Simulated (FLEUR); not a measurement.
# TiAu: equation of state with PBEsol

The system is TiAu.

```xyz
2
Lattice="3.2540 0.0000 0.0000 0.0000 3.2540 0.0000 0.0000 0.0000 3.2540" Properties=species:S:1:pos:R:3 pbc="T T T"
Au    0.0000    0.0000    0.0000
Ti    1.6270    1.6270    1.6270
```

Measurements of this composition are mostly on another form, of space group No. 51.

```yaml
Program: FLEUR MaX-R8.1 (later development tree)
Task: equation of state
Functional: PBEsol
Potentials_or_basis: all-electron
Basis: FLAPW
Kmax: 4.1 1/bohr
k_mesh: 8 × 8 × 8
Occupations: fermi-dirac, width 0.05 eV
Spin: no spin polarisation
```

```yaml
Equilibrium_volume: 16.66 Å³/atom
Bulk_modulus: 159 GPa
Pressure_derivative_of_the_bulk_modulus: 4.7
```

Energy against volume, from the lowest point:
```csv
volume (Å³/atom),energy (meV/atom)
16.194,6.33
16.538,0.00
16.883,1.22
17.228,8.70
17.572,22.25
17.917,40.94
18.261,64.14
```

The run has no spin-orbit coupling, so splittings on Au are missing.
